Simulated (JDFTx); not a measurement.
Crystal: Li2S.

```
S Li
1.0
     0.00000    2.84450    2.84450
     2.84450    0.00000    2.84450
     2.84450    2.84450    0.00000
S Li
1 2
Direct
  0.00000 0.00000 0.00000
  0.75000 0.75000 0.75000
  0.25000 0.25000 0.25000
```

Below is the output of JDFTx 1.7.0 (patched build) for this cell. Logs are shortened: lines on timing, memory, paths and dates and some standing lists are left out, and cuts for length are marked.

```text
*************** JDFTx 1.7.0 (patched build) ***************

[... 9 lines left out ...]
---------- Initializing the Grid ----------
R =
[            0      5.37533      5.37533  ]
[      5.37533            0      5.37533  ]
[      5.37533      5.37533            0  ]
unit cell volume = 310.631
G =
[  -0.584447   0.584447   0.584447  ]
[   0.584447  -0.584447   0.584447  ]
[   0.584447   0.584447  -0.584447  ]
Minimum fftbox size, Smin = [  64  64  64  ]
Chosen fftbox size, S = [  64  64  64  ]

---------- Initializing tighter grid for wavefunction operations ----------
R =
[            0      5.37533      5.37533  ]
[      5.37533            0      5.37533  ]
[      5.37533      5.37533            0  ]
unit cell volume = 310.631
G =
[  -0.584447   0.584447   0.584447  ]
[   0.584447  -0.584447   0.584447  ]
[   0.584447   0.584447  -0.584447  ]
Minimum fftbox size, Smin = [  44  44  44  ]
Chosen fftbox size, S = [  48  48  48  ]

---------- Exchange Correlation functional ----------
Initalized Slater LDA exchange.
Initalized Perdew-Wang LDA correlation.

---------- Setting up pseudopotentials ----------
Width of ionic core gaussian charges (only for fluid interactions / plotting) set to 0

Reading pseudopotential file 'pseudo/S.upf':
  'S' pseudopotential, 'PBE' functional
  WARNING: this pseudopotential is for another kind of functional than that of the calculation, 'lda-PW'.
  Generated using ONCVPSP code by D. R. Hamann
  6 valence electrons, 0 orbitals, 4 projectors, 602 radial grid points, with lMax = 1
  Core radius for overlap checks: 1.63 bohrs.

Reading pseudopotential file 'pseudo/Li.upf':
  'Li' pseudopotential, 'PBE' functional
  WARNING: this pseudopotential is for another kind of functional than that of the calculation, 'lda-PW'.
  Generated using ONCVPSP code by D. R. Hamann
  3 valence electrons, 0 orbitals, 4 projectors, 602 radial grid points, with lMax = 1
  Core radius for overlap checks: 1.63 bohrs.
[... 32 lines left out ...]
SCF: Cycle:  2   F: -24.402795785298430   dF: -3.422e-01   |Residual|: 2.521e-01   |deigs|: 2.925e-01
	FillingsUpdate:  mu: +0.100000000  nElectrons: 12.000000
SCF: Cycle:  3   F: -24.428983330641348   dF: -2.619e-02   |Residual|: 1.771e-01   |deigs|: 2.983e-02
	FillingsUpdate:  mu: +0.137425654  nElectrons: 12.000000
SCF: Cycle:  4   F: -24.433978100364570   dF: -4.995e-03   |Residual|: 6.764e-02   |deigs|: 6.621e-02
	FillingsUpdate:  mu: +0.141198566  nElectrons: 12.000000
SCF: Cycle:  5   F: -24.433519643323535   dF: +4.585e-04   |Residual|: 4.598e-02   |deigs|: 4.408e-03
	FillingsUpdate:  mu: +0.138683461  nElectrons: 12.000000
SCF: Cycle:  6   F: -24.434062568521409   dF: -5.429e-04   |Residual|: 1.635e-02   |deigs|: 8.668e-03
	FillingsUpdate:  mu: +0.139439377  nElectrons: 12.000000
SCF: Cycle:  7   F: -24.434085937129616   dF: -2.337e-05   |Residual|: 8.889e-03   |deigs|: 1.554e-03
[... 5 lines left out ...]
SCF: Cycle: 10   F: -24.434102283592470   dF: -8.981e-08   |Residual|: 1.064e-03   |deigs|: 6.356e-05
	FillingsUpdate:  mu: +0.139549095  nElectrons: 12.000000
SCF: Cycle: 11   F: -24.434102453477095   dF: -1.699e-07   |Residual|: 2.683e-04   |deigs|: 1.148e-04
	FillingsUpdate:  mu: +0.139530194  nElectrons: 12.000000
SCF: Cycle: 12   F: -24.434102468129737   dF: -1.465e-08   |Residual|: 1.018e-04   |deigs|: 7.032e-05
	FillingsUpdate:  mu: +0.139529675  nElectrons: 12.000000
SCF: Cycle: 13   F: -24.434102470765939   dF: -2.636e-09   |Residual|: 7.660e-05   |deigs|: 4.388e-06
	FillingsUpdate:  mu: +0.139530700  nElectrons: 12.000000
SCF: Cycle: 14   F: -24.434102469198390   dF: +1.568e-09   |Residual|: 1.829e-04   |deigs|: 1.033e-05
	FillingsUpdate:  mu: +0.139530628  nElectrons: 12.000000
SCF: Cycle: 15   F: -24.434102471722333   dF: -2.524e-09   |Residual|: 6.297e-05   |deigs|: 2.690e-05
	FillingsUpdate:  mu: +0.139531028  nElectrons: 12.000000
SCF: Cycle: 16   F: -24.434102472361950   dF: -6.396e-10   |Residual|: 7.475e-06   |deigs|: 6.965e-06
	FillingsUpdate:  mu: +0.139531005  nElectrons: 12.000000
SCF: Cycle: 17   F: -24.434102472402266   dF: -4.032e-11   |Residual|: 4.246e-06   |deigs|: 1.591e-06
SCF: Converged (|Delta E|<1.000000e-09 for 2 iters).

Setting wave functions to eigenvectors of Hamiltonian
Converging empty states (this may take a while): |deigs|: 1.335e-05

# Stress tensor in Cartesian coordinates [Eh/a0^3]:
[  6.72255e-05            0            0  ]
[            0  6.72255e-05            0  ]
[            0            0  6.72255e-05  ]

# Ionic positions in lattice coordinates:
ion S   0.000000000000000   0.000000000000000   0.000000000000000 1
ion Li   0.750000000000000   0.750000000000000   0.750000000000000 1
ion Li   0.250000000000000   0.250000000000000   0.250000000000000 1

# Forces in Cartesian coordinates:
force S  -0.000000000000000   0.000000000000000   0.000000000000000 1
force Li  -0.000000000000000   0.000000000000000  -0.000000000000000 1
force Li  -0.000000000000000   0.000000000000000  -0.000000000000000 1

# Energy components:
   Eewald =      -15.1124385804103643
       EH =        4.5229255923498020
     Eloc =      -17.0574581880855298
      Enl =       -4.8960302090686589
      Exc =       -5.3900712465514262
       KE =       13.4989701593639140
-------------------------------------
     Etot =      -24.4341024724022660
       TS =        0.0000000000000003
-------------------------------------
        F =      -24.4341024724022660

IonicMinimize: Iter:   0  F: -24.434102472402266  |grad|_K:  1.983e-36
IonicMinimize: Converged (|grad|_K<1.000000e-04).

Dumping 'run.eigStats' ...
	eMin: -1.507758 at state 0 ( [ +0.000000 +0.000000 +0.000000 ] spin 0 )
	HOMO: +0.081645 at state 0 ( [ +0.000000 +0.000000 +0.000000 ] spin 0 )
	mu  : +0.139531
	LUMO: +0.196843 at state 6 ( [ +0.000000 +0.500000 +0.500000 ] spin 0 )
	eMax: +0.542885 at state 2 ( [ +0.000000 +0.000000 +0.500000 ] spin 0 )
	HOMO-LUMO gap: +0.115198
	Optical gap  : +0.148981 at state 0 ( [ +0.000000 +0.000000 +0.000000 ] spin 0 )
Done!
[note: mu as printed may lie anywhere between the filled and the empty levels]
```

Write the input and the command behind it.

Single point with LDA, no spin polarisation. The files as run (others can give the same):

Li2S.in
```
include Li2S.lattice
coords-type Lattice
include Li2S.ionpos

ion-species pseudo/S.upf
ion-species pseudo/Li.upf
elec-cutoff 40 320
elec-ex-corr lda-PW
kpoint-folding 4 4 4
elec-smearing Fermi 0.0018374661
elec-n-bands 11
electronic-SCF nIterations 100 energyDiffThreshold 1e-09
electronic-minimize nIterations 30 energyDiffThreshold 1e-7
converge-empty-states yes
forces-output-coords Cartesian

dump-name run.$VAR
dump End Ecomponents EigStats BandEigs Kpoints Forces Stress ElecDensity
```

Li2S.lattice
```
lattice \
    0.0000000000     5.3753259615     5.3753259615 \
    5.3753259615     0.0000000000     5.3753259615 \
    5.3753259615     5.3753259615     0.0000000000
```

Li2S.ionpos
```
ion S      0.0000000000     0.0000000000     0.0000000000 1
ion Li     0.7500000000     0.7500000000     0.7500000000 1
ion Li     0.2500000000     0.2500000000     0.2500000000 1
```

Potentials or basis: SG15-PBE-1.2 with smoothed tails.
The run is started by
```sh
$ jdftx -c 1 -i Li2S.in -o Li2S.out
```

Caveat: the k mesh is coarse (spacing up to 0.48 Å⁻¹), so the values aren't converged.

Timing: the LDA single point behind this (3 atoms in its input) took 12 s of wall time on one thread of Intel Xeon 6975P-C (Granite Rapids). The host was shared with other jobs.
